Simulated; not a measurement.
A 3-atom cell of WN2 (P-6m2) from a materials database, relaxed with r2SCAN, was run under altered settings. All numbers are computed, without spin polarisation but where a row says otherwise.

```
W N
1.0
     2.91002    0.00000    0.00000
    -1.45501    2.52015    0.00000
     0.00000    0.00000    3.89282
W N
1 2
Direct
  0.66667 0.33333 0.50000
  0.00000 0.00000 0.81805
  0.00000 0.00000 0.18195
```

The base run's other keys:
```yaml
kpoints:
  mp_grid: { grid: [6, 6, 4] }
hamiltonian:
  xc: hse06
scf:
  occupations: { method: fixed }
  n_extra_bands: 4
```

It takes 17 iterations with 565 plane waves at 420 eV and 21 k points, and leaves a mean stress of -5.78 GPa. The gap over this mesh is 1.671 eV. It ran on 4 threads of Arm Neoverse N1 (shared host).

Outcomes, with energy and stress as changes against the base:
```
                                 setting    outcome  ΔF (meV/atom)  Δ mean stress (GPa)  gap on the mesh (eV)  iterations  wall time
PBE hybrid, exx coeff 0.4, omega 0.3 1/Å  converged              –                 -5.7                 1.686          23       15 s
PBE hybrid, exx coeff 0.4, omega 0.5 1/Å  converged              –                 -2.7                 1.473          21       15 s
PBE hybrid, exx coeff 0.5, omega 0.3 1/Å  converged              –                 -9.8                 1.774          24       16 s
            hamiltonian.dispersion: d3bj  converged           -415                 -7.1                 1.671          17       13 s
```
A dash marks a value that wasn't obtained or can't be compared. Stress is positive in compression. The base took 13 s.

- PBE hybrid, exx coeff 0.4, omega 0.3 1/Å. That is 40 % exact exchange, screened with ω = 0.3 1/Å, against HSE06's 25 % screened at 0.208 1/Å. The mean stress moves by -5.7 GPa and the gap on the mesh by +0.014 eV (to 1.686). Totals of different functionals aren't comparable.
- PBE hybrid, exx coeff 0.4, omega 0.5 1/Å. That is 40 % exact exchange, screened with ω = 0.5 1/Å, against HSE06's 25 % screened at 0.208 1/Å. The mean stress moves by -2.7 GPa and the gap on the mesh by -0.198 eV (to 1.473). Totals of different functionals aren't comparable.
- PBE hybrid, exx coeff 0.5, omega 0.3 1/Å. That is 50 % exact exchange, screened with ω = 0.3 1/Å, against HSE06's 25 % screened at 0.208 1/Å. The mean stress moves by -9.8 GPa and the gap on the mesh by +0.103 eV (to 1.774). Totals of different functionals aren't comparable.
- hamiltonian.dispersion: d3bj. The free energy moves by -415 meV an atom, the mean stress by -7.1 GPa and the gap on the mesh by 0.000 eV (to 1.671). A pairwise correction adds to energy, forces and stress after the SCF and leaves the bands alone.

No spin-orbit coupling is included; it can move band edges with weight on the heavy atoms by tenths of an eV.

The stress of a hybrid is loosely converged in these runs.

The meshes of the hybrids are coarse, so their gaps aren't converged to the digits shown.
